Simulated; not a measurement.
# TaS2: the cost of one run

Program: an electronic-structure code. Level of theory: DFT PBEsol+U (U_eff = 1 eV on Ta d), plane waves, PAW, no spin–orbit coupling unless a run says so. These are calculated values, not measurements.

### 1 The structure to begin with

The structure is hexagonal, space group P6_3/mmc (No. 194). Conventional cell: a = 3.314 Å, b = 3.314 Å, c = 12.097 Å, α = 90.00°, β = 90.00°, γ = 120.00°. Ta (site symmetry -6m2) has 6 S at 2.47 Å as nearest neighbours. S (site symmetry 3m) is surrounded by 3 Ta at 2.47 Å.

Structure file:

```
Ta S
1.0
     3.31400    0.00000    0.00000
    -1.65700    2.87001    0.00000
     0.00000    0.00000   12.09700
Ta S
2 4
Direct
  0.00000 0.00000 0.25000
  0.00000 0.00000 0.75000
  0.33333 0.66667 0.12120
  0.66667 0.33333 0.62120
  0.33333 0.66667 0.37880
  0.66667 0.33333 0.87880
```

An earlier series on this cell reached its lowest free state from «ferromagnetic start, free, default search», perhaps among other starts (it ended without moments).

### 2 Total moment locked, 1.50 μB per cell

input.yaml reads:

```yaml
crystal:
  lattice:
    - [3.31400052, 0.0, 0.0]
    - [-1.65700026, 2.87000864, 0.0]
    - [0.0, 0.0, 12.09699905]
  atoms:
    - { symbol: Ta, position: [0.0, 0.0, 0.25], spin: 0.75 }
    - { symbol: Ta, position: [0.0, 0.0, 0.75], spin: 0.75 }
    - { symbol: S, position: [0.3333333333, 0.6666666667, 0.1212] }
    - { symbol: S, position: [0.6666666667, 0.3333333333, 0.6212] }
    - { symbol: S, position: [0.3333333333, 0.6666666667, 0.3788] }
    - { symbol: S, position: [0.6666666667, 0.3333333333, 0.8788] }
basis:
  ecutwfc: 420
  ecutrho_ratio: 4
kpoints:
  mp_grid: { grid: [7, 7, 2] }
hamiltonian:
  xc: pbesol
  hubbard:
    sites:
      - { site: 0, l: d, u_eff: 1.0, starting_ns: [{ spin: up, occupation_matrix: s0up }, { spin: down, occupation_matrix: s0down }] }
      - { site: 1, l: d, u_eff: 1.0, starting_ns: [{ spin: up, occupation_matrix: s1up }, { spin: down, occupation_matrix: s1down }] }
    occupation_matrices:
      s0up:
        matrix:
          - [0.02, 0.0, 0.0, 0.0, 0.0]
          - [0.0, 0.02, 0.0, 0.0, 0.0]
          - [0.0, 0.0, 0.97, 0.0, 0.0]
          - [0.0, 0.0, 0.0, 0.02, 0.0]
          - [0.0, 0.0, 0.0, 0.0, 0.02]
      s0down:
        matrix:
          - [0.02, 0.0, 0.0, 0.0, 0.0]
          - [0.0, 0.02, 0.0, 0.0, 0.0]
          - [0.0, 0.0, 0.02, 0.0, 0.0]
          - [0.0, 0.0, 0.0, 0.02, 0.0]
          - [0.0, 0.0, 0.0, 0.0, 0.02]
      s1up:
        matrix:
          - [0.02, 0.0, 0.0, 0.0, 0.0]
          - [0.0, 0.02, 0.0, 0.0, 0.0]
          - [0.0, 0.0, 0.97, 0.0, 0.0]
          - [0.0, 0.0, 0.0, 0.02, 0.0]
          - [0.0, 0.0, 0.0, 0.0, 0.02]
      s1down:
        matrix:
          - [0.02, 0.0, 0.0, 0.0, 0.0]
          - [0.0, 0.02, 0.0, 0.0, 0.0]
          - [0.0, 0.0, 0.02, 0.0, 0.0]
          - [0.0, 0.0, 0.0, 0.02, 0.0]
          - [0.0, 0.0, 0.0, 0.0, 0.02]
    ns_hold: { iters: 8 }
scf:
  occupations: { method: gaussian, width: 0.05 }
  lower_state_search: "off"
  max_iter: 150
output:
  forces: true
  stress: true
  eigenvalues: true
  populations: true
  hubbard: { sites: [{ site: 0, l: d }, { site: 1, l: d }] }
magnetization:
  spin_polarized: true
  initial_magnetization: 1.5
  spin_locking: { lock_magnetization: hard }
```

The typed matrices put 0.97 on the chosen orbitals and 0.02 on the others, and are held for 8 cycles. The lock stays on to the end, so the result is a constrained state.

Started as:

```
dft run input.yaml --threads 4 --pin off --max-ram 6144MiB --backend cpu --events-out ev --progress --plain --runs-dir out
```

Q: Estimate wall time and peak memory on 4 threads of Arm Neoverse V1, shared host.

About 9.6 s, with a peak of 0.62 GiB.
